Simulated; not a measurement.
**PbBrF: settings compared**

input.yaml:

```yaml
crystal:
  lattice:
    - [4.218432, 0.0, 0.0]
    - [0.0, 4.218432, 0.0]
    - [0.0, 0.0, 7.659784]
  atoms:
    - { symbol: Pb, position: [0.0, 0.5, 0.195] }
    - { symbol: Pb, position: [0.5, 0.0, 0.805] }
    - { symbol: F, position: [0.0, 0.0, 0.0] }
    - { symbol: F, position: [0.5, 0.5, 0.0] }
    - { symbol: Br, position: [0.0, 0.5, 0.65] }
    - { symbol: Br, position: [0.5, 0.0, 0.35] }
  symmetry: { tolerance: 0.0003 }
kpoints:
  mp_grid: { grid: [4, 4, 3], shift: [0, 0, 0] }
magnetization:
  spin_polarized: false
scf:
  occupations: { method: gaussian, width: 0.0204 }
hamiltonian:
  pseudopotentials: { kind: paw }
  xc: pbe
basis:
  ecutwfc: 420
output:
  forces: true
  stress: true
  eigenvalues: true
```

The command:

```bash
dft run input.yaml --threads 1 --pin off --max-ram 2560MiB --backend cpu --events-out ev --progress --plain --runs-dir out
```

Origin of the cell: a database entry, scaled a little.

Output of this run (shortened):

```
Pseudopotentials: kind: paw
Pseudopotential: Pb, paw, valence charge 14, recommended cutoff 420 eV (normal), Pb.paw
Pseudopotential: F, paw, valence charge 7, recommended cutoff 420 eV (normal), F.paw
Pseudopotential: Br, paw, valence charge 7, recommended cutoff 420 eV (normal), Br.paw
Functional definition: PBE
  exchange = pbe_x(kappa = kappa, mu = beta*pi^2/3)
  correlation = pbe_c(beta = beta)
Crystal: 6 atoms, lattice volume = 136.307 Å³
Basis set: ecut = 420 eV, 2629 PW (Γ), exchange–correlation on 60×60×108 points (8 copies of the dense FFT grid, shifted against one another)
Bands: 34, of which v1, the nominal top of the filled ones, is band 28 counted from 1 (27 counted from 0)
Symmetry: 16 space group operations
Space group: P4/nmm (ITA 129), of the structure as read, at distance tolerance 1.5e-3 Å
[… 7 lines left out …]
Initial density: superposition of atomic densities (neutral atoms: chi_scale 0, normalization atom), corrected by the library's trained network
Functional: x = pbe(κ = 0.804, μ = 0.219515), c = pbe(β = 0.066725)
SCF iter   1: F=—  HF=-31000.317181 eV  Δρ=9.23e-4  dr2=1.14e-3
SCF iter   2: F=—  HF=-31000.318445 eV  Δρ=5.19e-4  dr2=2.18e-4  defer=4
SCF iter   3: F=—  HF=-31000.318831 eV  Δρ=2.53e-4  dr2=6.79e-5  defer=1
SCF iter   4: F=—  HF=-31000.318769 eV  Δρ=8.08e-5  dr2=5.55e-6  defer=1
SCF iter   5: F=—  HF=-31000.318773 eV  Δρ=1.96e-5  dr2=3.85e-7  defer=1
SCF iter   6: F=-31000.318774 eV  HF=-31000.318774 eV  Δρ=4.85e-6  dr2=2.99e-8
SCF 1 converged in 6 iterations: F = -31000.318774 eV  dr2 = 2.99e-8
SCF converged after 6 iterations
Free energy (F): -31000.318774 eV
Harris-Foulkes:  -31000.318774 eV  (|F-HF|=4.17e-8)
Internal energy: -31000.318774 eV  (E = F + TS)
E sigma→0 (E₀):  -31000.318774 eV
Fermi energy:    7.034426 eV
--- Per-component energies (eV) ---
  E_band       = -213.490024
  E_kinetic    = 1249.618825
  E_local      = -4424.911519  (includes V_loc(G=0)·N_el)
  E_nonlocal   = 987.631419
  E_hartree    = 1731.279049
  E_xc         = -1131.421502
  E_vxc        = -677.499578  (∫ρ·V_xc dr)
  E_paw        = -25697.395156  (= ΣΔE_a)
  E_vpaw       = -810.891751  (= ΣTr[D̂ρ^β])
  E_aug_tail   = 0.004185  (compensation charges beyond the density's cutoff)
  E_ewald      = -3715.124073
  E_smearing   = -0.000000  (= −TS)
  Σ components = -31000.318774   (vs F -31000.318774, Δ=0.00e0)
--- Forces (eV/Å), atoms counted from 1 ---
  atom   1  Pb     0.000000     0.000000    -0.122406
  atom   2  Pb    -0.000000     0.000000     0.122406
  atom   3  F      0.000000     0.000000    -0.000000
  atom   4  F     -0.000000     0.000000     0.000000
  atom   5  Br    -0.000000     0.000000    -0.056028
  atom   6  Br     0.000000     0.000000     0.056028
  max |Σ_I F_I| component: 3.47e-17 eV/Å
--- Stress (GPa, compression-positive) ---
        0.632668      -0.000000      -0.000000
       -0.000000       0.632668       0.000000
       -0.000000       0.000000       0.795995
  P = ⅓ Tr σ = 0.6871 GPa (6.871 kbar)
```

The same input was run again with these changes:

1. `scf.initial_density.chi_scale` default → 0.0
2. `scf.occupations.method` gaussian → methfessel_paxton; `scf.occupations.width` 0.0204 → 0.1
3. `basis.ecutwfc` 420 → "200 eV"; `scf.occupations.method` gaussian → fermi_dirac; `scf.occupations.width` 0.0204 → 0.005; `scf.mixing.algorithm` default → anderson; `scf.mixing.beta` default → 0.9
4. `kpoints.mp_grid.grid` [4, 4, 3] → [4, 3, 4]; `scf.max_iter` default → 50

| run | end | SCF iterations | P (GPa) | max force component (eV/Å) | gap on mesh (eV) | moment (μB) | ΔE(σ→0) (meV/atom) |
| --- | --- | --- | --- | --- | --- | --- | --- |
| base | converged | 6 | 0.69 | 0.122 | 2.90 | – | 0 |
| 1 | converged | 8 | 0.69 | 0.123 | 2.90 | – | 0.00 |
| 2 | converged | 6 | 0.69 | 0.122 | 2.90 | – | 0.00 |
| 3 | converged | 8 | -3.06 | 0.987 | 3.00 | – | 5565.02 |
| 4 | converged | 6 | 0.70 | 0.118 | 2.61 | – | 0.90 |

Energies are compared only where functional, datasets, charge and starting cell are the same.

Not properties of the system: run 3 (too coarse or loose: `basis.ecutwfc` = "200 eV").

Caveats of the base run: no spin-orbit coupling, though heavy elements are present.

Run 3: the cutoff lies below the datasets' advice.
Run 4: the k mesh keeps only part of the crystal's symmetry.

The base run took 3.8 s on 1 thread of Arm Neoverse V1, on a shared host, peak memory 0.37 GiB, from the program's own first density.
